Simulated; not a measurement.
CaPd2, space group I4/mmm, a test of the smearing width

With the program's Python interface.

Typed at the interpreter:
```pycon
>>> import csv
>>> import dft as az
>>> from pymatgen.core import Lattice, Structure
>>> from pymatgen.io.ase import AseAtomsAdaptor
>>> pmg_structure = Structure(
...     Lattice([(-1.928364, 1.928364, 4.546907), (1.928364, -1.928364, 4.546907), (1.928364, 1.928364, -4.546907)]),
...     ["Ca", "Pd", "Pd"],
...     [
...         (0.0, 0.0, 0.0),
...         (0.75, 0.25, 0.5),
...         (0.25, 0.75, 0.5),
...     ],
... )
>>> cell = az.Crystal.from_ase(AseAtomsAdaptor.get_atoms(pmg_structure))
>>> model = cell.calculation().kpoints(mesh=(10, 10, 10)).functional("PBEsol").scf(tolerance=1e-10)
>>> rows = []
>>> for value in [0.25, 0.15, 0.1, 0.05, 0.025]:
...     report = model.occupations("cold", width=value).run(threads=1, backend="cpu").report
...     rows.append((value, report["free_energy_ev"] / len(report["lattice"]["sites"]), report["n_iterations"], report["n_kpoints"]))
...
DeckWarning: basis.ecutwfc = 420 eV, auto-derived from the records' recommended cutoffs: set by Ca (normal level)
>>> with open("smear.csv", "w", newline="") as handle:
...     writer = csv.writer(handle)
...     writer.writerow(["width (eV)", "F/atom (eV)", "iterations", "k-points"])
...     writer.writerows([round(v, 5) if isinstance(v, float) else v for v in row] for row in rows)
...
44
>>> # differences from the last row
>>> for row in rows[:-1]:
...     shift = 1000 * (row[1] - rows[-1][1])
...     print(f"{row[0]}: {shift:+.2f} meV/atom" + ("  (within 5 meV)" if abs(shift) < 5 else ""))
...
0.25: +1.31 meV/atom  (within 5 meV)
0.15: +0.17 meV/atom  (within 5 meV)
0.1: +0.06 meV/atom  (within 5 meV)
0.05: -0.01 meV/atom  (within 5 meV)
```

`smear.csv`, as written:
```csv
width (eV),F/atom (eV),iterations,k-points
0.25,-5202.63981,8,102
0.15,-5202.64095,8,102
0.1,-5202.64106,8,102
0.05,-5202.64113,9,102
0.025,-5202.64112,9,102
```

Going from 0.025 to 0.25 eV changes F by +1.3 meV an atom. This scheme is built to cancel the term in the square of the width, so the shifts stay small and are partly the mesh's error.

Caveats:
- The narrowest width needs the finest mesh, so the last row is no converged reference.
- The structure comes from a database of computed cells and needn't be a stable or known phase.
- Warnings are shown shortened and without file and line.
- Run time: 41 s on 1 thread of Arm Neoverse V2, on a shared host, peak memory 0.53 GiB.
